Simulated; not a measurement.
**A run on Na₂H₆PtO₆**

```yaml
crystal:
  lattice:
    - [5.9176703887, 0.0, 0.0]
    - [-2.9588351943, 5.1248528878, 0.0]
    - [0.0, 0.0, 4.616233]
  atoms:
    - { symbol: Na, position: [0.6666666667, 0.3333333333, 0.954132] }
    - { symbol: Na, position: [0.3333333333, 0.6666666667, 0.045868] }
    - { symbol: H, position: [0.18496, 0.324612, 0.593331] }
    - { symbol: H, position: [0.139652, 0.81504, 0.593331] }
    - { symbol: H, position: [0.675388, 0.860348, 0.593331] }
    - { symbol: H, position: [0.81504, 0.675388, 0.406669] }
    - { symbol: H, position: [0.860348, 0.18496, 0.406669] }
    - { symbol: H, position: [0.324612, 0.139652, 0.406669] }
    - { symbol: Pt, position: [0.0, 0.0, 0.0] }
    - { symbol: O, position: [0.27935, 0.294718, 0.751789] }
    - { symbol: O, position: [0.015368, 0.72065, 0.751789] }
    - { symbol: O, position: [0.705282, 0.984632, 0.751789] }
    - { symbol: O, position: [0.72065, 0.705282, 0.248211] }
    - { symbol: O, position: [0.984632, 0.27935, 0.248211] }
    - { symbol: O, position: [0.294718, 0.015368, 0.248211] }
kpoints:
  mp_grid: { grid: [5, 5, 5] }
scf:
  max_iter: 100
hamiltonian:
  xc: pbe
  pseudopotentials: { kind: paw }
output:
  forces: true
  stress: true
  populations: true
  efg:
    quadrupole_moments_barn: { Na: 0.104, H: 0.00285783, O: -0.02558 }
    contact_densities: true
```

```sh
dft run input.yaml --threads 1 --pin off --max-ram 2560MiB --backend cpu --events-out ev --progress --plain --runs-dir out
```

**Question.** What happens when this input is run?

**Answer.** The program refused the input. The input holds no occupation method. The program says:

```
Error: YAML parse error: `scf.occupations.method` is required: fixed only where the cell keeps a band gap throughout the run, explicit beside scf.occupations.values (under evaluate: without them), else a smearing such as fermi_dirac (scf.occupations.width is optional; its entry in the input reference gives the default)
```

Against a sound input the change was `scf.occupations`: {method: fermi_dirac, width: 0.02} → not typed; `scf.max_iter`: not typed → 100.

With the sound settings the run converges and gives V_zz (10²¹ V/m²) Na 0.72 (η 0.00), H 3.43 (η 0.08), Pt 1.08 (η 0.00), O -12.73 (η 0.73). Spin–orbit coupling is left out, which by the program's warning shifts gradients at and beside Pt by some per cent, and by up to a factor of two.
